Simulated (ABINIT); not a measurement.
A run of ABINIT 10.8.3 (patched build) is set up as follows.

Contents of run.abi:

```
# Pseudopotentials
pp_dirpath "./"
pseudos "Sb.upf, Mg.upf"

# Structure
acell 3*1.0 Angstrom
rprim
     4.5820000000     0.0000000000     0.0000000000
    -2.2910000000     3.9681284001     0.0000000000
     0.0000000000     0.0000000000     7.2440000000
ntypat 2
znucl 51 12
natom 5
typat 1 1 2 2 2
xcart
     2.3315759010     1.3566038968     5.5101051360
     0.0093862270     2.6437139609     1.7246877400
    -0.0452999430     0.0493198679     0.0083233560
     2.2828509130     1.2982009830     2.6721232560
    -0.0477123660     2.6781930286     4.5780486320 Angstrom
chkprim 0
chksymtnons 0
tolsym 1.0e-6

# Plane-wave basis
ecut 42.0

# k points
kptopt 1
ngkpt 7 7 4
nshiftk 1
shiftk 0.0 0.0 0.0

# Exchange and correlation
ixc -116133

# Bands and occupations
nband 36
occopt 3
tsmear 0.00183747

# SCF cycle
nstep 100
tolvrs 1.0e-10

# Output
iomode 3
prtwf 0
prtden 0
prteig 0
prtebands 0
enunit 2
```

Potentials or basis: PseudoDojo NC SR PBEsol v0.4.1 standard.

Launch:

```sh
$ mpirun --bind-to none -np 4 abinit run.abi > log 2>&1
```

Problem. What does it give for the largest force?

Solution. 0.741 eV/Å.

Problem. Estimate the pressure.

Solution. -0.2 GPa.

Problem. Estimate the band gap on the k mesh.

Solution. 0.38 eV, indirect (least direct gap 1.12 eV).

Stress tensor (GPa, compression positive):
```
-0.53  0.43 -0.30
 0.43 -0.30 -0.04
-0.30 -0.04  0.26
```

Caveat: spin-orbit coupling is left out, which moves the levels of the heavy elements; an odd mesh through Γ misses points on the zone boundary, where band edges often lie.

The PBEsol single point behind this (5 atoms in its input) needed 9.3 min of wall time on 4 MPI ranks of Arm Neoverse V1. The host was shared with other jobs, which can slow a run.
